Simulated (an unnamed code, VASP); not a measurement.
## Two plane-wave programs on CdTe

```
Cd Te
1.0
     0.00000    3.24467    3.24467
     3.24467    0.00000    3.24467
     3.24467    3.24467    0.00000
Cd Te
1 1
Direct
  0.00000 0.00000 0.00000
  0.75000 0.75000 0.75000
```

Alike in both runs: functional PBEsol; k mesh 8 × 8 × 8; occupations gaussian, width 0.02 eV; no spin polarisation.

The unnamed code relaxed the structure, and its values are those at the end. VASP's run is a single point on that final structure, the one shown.

|  | VASP | unnamed code |
| --- | --- | --- |
| version | VASP 6.6.1 | unnamed code |
| potentials or method | VASP PAW PBE potentials, release 64 (Cd, Te) | scalar-relativistic, plane waves, PAW |
| plane-wave cutoff (eV) | 520 | 420 |
| valence electrons in the cell | 18 | 36 |

|  | VASP | unnamed code | unnamed code less VASP |
| --- | --- | --- | --- |
| gap on the k mesh at the Fermi level (eV) | 0.65 | 0.65 | -0.002 |
| least direct gap on the mesh (eV) | 0.65 | 0.65 | -0.002 |
| pressure (GPa) | 0.2 | 0.0 | -0.16 |

The two sets of potentials don't hold the same shells in valence.

Caveats: the PAW data sets were made with another functional, which shifts forces and pressure a little (VASP); spin-orbit coupling is left out, which moves the levels of the heavy elements. PBEsol gaps usually lie below the measured ones, often by a third to a half.
